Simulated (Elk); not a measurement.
## SmAs: Kohn–Sham core eigenvalues

```xyz
2
Lattice="0.0000 2.9760 2.9760 2.9760 0.0000 2.9760 2.9760 2.9760 0.0000" Properties=species:S:1:pos:R:3 pbc="T T T"
Sm    2.9760    2.9760    2.9760
As    0.0000    0.0000    0.0000
```

Atom numbers follow the list: Sm1, As2.

Conventional cell: a = 5.952 Å, b = 5.952 Å, c = 5.952 Å, α = 90.00°, β = 90.00°, γ = 90.00°. Around Sm (atom 1) lie 6 As at 2.98 Å. As (atom 2) has 6 Sm at 2.98 Å as nearest neighbours.

Structure from Materials Project entry mp-1738 (possibly hypothetical), not relaxed further.

Semilocal functionals without a Hubbard term describe localised f shells poorly; where the shell is localised, the real material differs.

Runs of this kind can end on a higher state of the open shell or of the magnetic order, so this needn't be the ground state of the method.

Theory: Elk 11.2.3 with local patches, DFT, PBE, all-electron APW+lo, Dirac cores, scalar-relativistic bands.

Numerical set-up: a Γ-centred 10×10×10 k mesh, Fermi–Dirac smearing of 0.0816 eV, R·Kmax = 8 on the mean sphere radius, lmax = 10, spin-polarised from start moments Sm1 up, ending with a cell moment of 5.26 μB; no run of a second program bears this one out, and levels, gaps and moments can depend on Elk's basis and start.

Levels are Kohn–Sham eigenvalues in eV below the Fermi level. Cores are solved by the Dirac equation on point nuclei, without Breit or QED terms; the bands are scalar-relativistic. These are initial-state values: measured binding energies are usually larger (except deep s levels of the heaviest atoms), while splittings and shifts carry over better.

Sm1 (sphere radius 2.79 bohr, 60.02 e inside): 1s 46630.6, 2s 7613.4, 2p1/2 7215.7, 2p3/2 6612.8, 3s 1665.85, 3p1/2 1494.82, 3p3/2 1372.75, 3d3/2 1076.38, 3d5/2 1049.88, 4s 328.33, 4p1/2 262.74, 4p3/2 235.87, 4d3/2 127.95, 4d5/2 123.14
As2 (sphere radius 2.39 bohr, 31.55 e inside): 1s 11709.1, 2s 1479.38, 2p1/2 1320.97, 2p3/2 1284.40, 3s 183.51, 3p1/2 130.29, 3p3/2 125.27

(1) What are the spin–orbit splittings of the core shells of As2?

Results:

(1) 2p 36.6 eV, 3p 5.0 eV.

Cost: the Elk run behind this (2 atoms in its input) took 3.4 min (wall time) on one thread (processor not recorded).
